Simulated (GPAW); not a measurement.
InP:

```
In P
1.0
     4.16811    0.00000    0.00000
    -2.08406    3.60969    0.00000
     0.00000    0.00000    6.83999
In P
2 2
Direct
  0.33333 0.66667 0.00020
  0.66667 0.33333 0.50020
  0.33333 0.66667 0.37480
  0.66667 0.33333 0.87480
```

Measurements of this composition are mostly on another form, of space group No. 216.

Base run:

* Program: GPAW 26.7.0
* Functional: PBEsol
* Potentials or basis: PAW data sets generated in the run's folder for this functional
* Cutoff: 450 eV
* Basis: pw
* k mesh: 6 × 6 × 3
* Occupations: fermi-dirac, width 0.05 eV
* Spin: no spin polarisation

Its results: band gap on the k mesh 0.55 eV, direct; pressure -2.2 GPa.

Task: The run is repeated on the same cell with these changes: cutoff from 450 eV to 600 eV. What comes out?

Result: Band gap on the k mesh 0.55 eV, direct; pressure -1.1 GPa.

Caveats: spin-orbit coupling is left out, which moves the levels of the heavy elements; the cutoff is short for stress and forces, so pressures can be off by a GPa or more (some runs).

Wall times with 4 atoms in the input: PBEsol single point, 26 s on one thread of Arm Neoverse V2; PBEsol band structure, 3.8 min on one thread of Arm Neoverse V1. The times give a sense of scale, and aren't a controlled comparison. The hosts were shared, so the times are rough.
